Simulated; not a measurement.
# CsAlMo2O8: field gradients at two levels of theory

Cell: a COD entry, its atoms then relaxed with PBE in this cell.

```cif
data_CsAlMo2O8
_symmetry_space_group_name_H-M 'P-3m1'
_symmetry_Int_Tables_number 164
_cell_length_a 5.5510
_cell_length_b 5.5510
_cell_length_c 8.0370
_cell_angle_alpha 90.000
_cell_angle_beta 90.000
_cell_angle_gamma 120.000
loop_
_atom_site_label
_atom_site_type_symbol
_atom_site_symmetry_multiplicity
_atom_site_Wyckoff_symbol
_atom_site_fract_x
_atom_site_fract_y
_atom_site_fract_z
Cs Cs 1 a 0.0000 0.0000 0.0000
Al Al 1 b 0.0000 0.0000 0.5000
Mo Mo 2 d 0.3333 0.6667 0.7097
O5 O 2 d 0.3333 0.6667 0.9256
O7 O 6 i 0.1577 0.3154 0.6402
```

One atom of each set is listed.

First run. The numbers come from a DFT calculation (PBE, plane waves and PAW, scalar-relativistic, 420 eV cutoff, Γ-centred 5×5×3 k-points, Fermi–Dirac smearing 0.02 eV).

| site | V_zz (10²¹ V/m²) | η |
| --- | --- | --- |
| Cs | -2.36 | 0.00 |
| Al | -0.21 | 0.00 |
| Mo | 1.75 | 0.00 |
| O5 | 1.08 | 0.00 |
| O7 | 3.90 | 0.35 |

Second run. The same atoms and settings, except that the functional is r2SCAN and the cutoff is 500 eV.

Task: What does the second run give?

Result: 

| site | V_zz | η | change of V_zz |
| --- | --- | --- | --- |
| Cs | -2.29 | 0.00 | +0.07 |
| Al | -0.21 | 0.00 | 0.00 |
| Mo | 2.12 | 0.00 | +0.37 |
| O5 | 1.36 | 0.00 | +0.28 |
| O7 | 3.95 | 0.36 | +0.05 |

The largest change of V_zz is on Mo, from 1.75 to 2.12. In per cent, |V_zz| changes by -3 on Cs, +21 on Mo, +1 to +26 on O (all sites that start above 0.5).

Without spin–orbit coupling (the program notes it for Cs and Mo) the gradients can shift by some per cent, and by up to a factor of two, as the program warns.
For the second run: The largest force is 0.5 eV/Å, so the atoms aren't at the calculated equilibrium and relaxing them would move these values. With these PAW files V_zz is typically within 2 to 3 % of all-electron values, but misses above 10 % occur on Al.

Of two timed runs behind this (inputs of 12 atoms), the shorter took 24 s of wall time and the longer 27 s, on one thread of Arm Neoverse V2. Launch command: `dft run input.yaml --threads 1 --pin off --max-ram 2560MiB --backend cpu --events-out ev --progress --plain --runs-dir out`. The hosts were shared, and the program was a development build.
